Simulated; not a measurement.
**NiO2: the effect of functional**

Crystal: NiO2.

```xyz
3
Lattice="2.7988 0.0000 0.0000 -1.3994 2.4238 0.0000 0.0000 0.0000 4.6183" Properties=species:S:1:pos:R:3 pbc="T T T"
Ni    0.0000    0.0000    2.3091
O     0.0000    1.6159    1.3576
O     1.3994    0.8079    3.2607
```

The cell comes from a database or a generator and needn't be the stable form of this composition.

Alike in all runs:

```yaml
Program: an electronic-structure code
Task: band structure
Potentials_or_basis: built-in PAW
Cutoff: "420 eV (not typed: the program's choice for these potentials)"
k_mesh: 8 × 8 × 5
Occupations: fermi-dirac, width 0.05 eV
Spin: collinear spin, ferromagnetic start
Starting_moments: "[1.0, 0.0, 0.0] μB"
```

```csv
functional,gap on the mesh (eV),pressure (GPa),largest force (eV/Å)
LDA,0.88,-11.3,0.87
PBEsol,0.95,-4.6,0.47
RPBE,?,?,?
```

Task: What does the run with functional RPBE give?

Result: gap on the mesh 1.07 eV; pressure 8.0 GPa; largest force 0.21 eV/Å.

Caveats: the PAW data sets come from PBE, with cores solved anew for the run's functional, which leaves a small shift of forces and pressure; the starting moments weren't kept.

A k mesh can miss the band edges.

Runs at the PBE level aren't shown here.

Wall time of the runs with 3 atoms in the input: PBEsol band structure, 5 s; RPBE band structure, 5.3 s; LDA band structure, 6 s. They ran on 2 threads of Arm Neoverse V1. The times give a sense of scale, and aren't a controlled comparison. The hosts were shared with other jobs. The program was a development build.
